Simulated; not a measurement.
**CaZnSi2O6: field gradients at two levels of theory**

Cell: a computed structure from the Materials Project (it need not be an observed phase), taken as it stands.

Space group C2/c (No. 15); a = 9.9643, b = 9.0983, c = 5.3247 Å, β = 106.32°.

| site | Wyckoff | site symmetry | x | y | z |
| --- | --- | --- | --- | --- | --- |
| Ca | 4e | 2 | 0.5000 | 0.2027 | 0.2500 |
| Zn | 4e | 2 | 0.5000 | 0.5960 | 0.2500 |
| Si | 8f | 1 | 0.2862 | 0.0921 | 0.7307 |
| O9 | 8f | 1 | 0.3489 | 0.0175 | 0.4971 |
| O13 | 8f | 1 | 0.3613 | 0.2470 | 0.8234 |
| O17 | 8f | 1 | 0.1164 | 0.9105 | 0.1439 |

One atom of each set is listed; the run and its k-mesh use a cell of 20 atoms with edges of 6.75, 6.75, 5.32 Å.

First run. The numbers come from a DFT calculation (PBE, plane waves and PAW, scalar-relativistic, 420 eV cutoff, Γ-centred 3×3×4 k-points, Fermi–Dirac smearing 0.02 eV).

| site | V_zz (10²¹ V/m²) | η |
| --- | --- | --- |
| Ca | 3.97 | 0.98 |
| Zn | -1.91 | 0.62 |
| Si | -4.31 | 0.49 |
| O9 | 8.31 | 0.20 |
| O13 | 6.42 | 0.10 |
| O17 | 5.26 | 0.45 |

Second run. The same atoms and settings, except that the functional is r2SCAN and the cutoff is 500 eV.

Task: What does the second run give?

Result: 

```
site   V_zz     η  change of V_zz
  Ca   4.10  0.95           +0.13
  Zn  -1.92  0.59           -0.01
  Si  -4.34  0.50           -0.03
  O9   8.28  0.21           -0.03
 O13   6.30  0.09           -0.12
 O17   5.23  0.44           -0.03
```

The largest change of V_zz is on Ca, from 3.97 to 4.10. In per cent, |V_zz| changes by +3 on Ca, 0 on Zn, +1 on Si, -2 to 0 on O (all sites that start above 0.5).

For the second run: At this cell the r2SCAN pressure is -6 GPa, so with r2SCAN the cell would shrink if it were relaxed. The entry's cell may itself be off. The largest force is 0.4 eV/Å, so the atoms aren't at the calculated equilibrium and relaxing them would move these values. With these PAW files V_zz is typically within 2 to 3 % of all-electron values, but misses above 10 % occur on Zn.

Of two timed runs behind this (inputs of 20 atoms), the shorter took 22 s of wall time and the longer 53 s, on one thread of Intel Xeon Platinum 8488C (Sapphire Rapids). Launch command: `dft run input.yaml --threads 1 --pin off --max-ram 2560MiB --backend cpu --events-out ev --progress --plain --runs-dir out`. The hosts were shared with other jobs. The program was a development build.
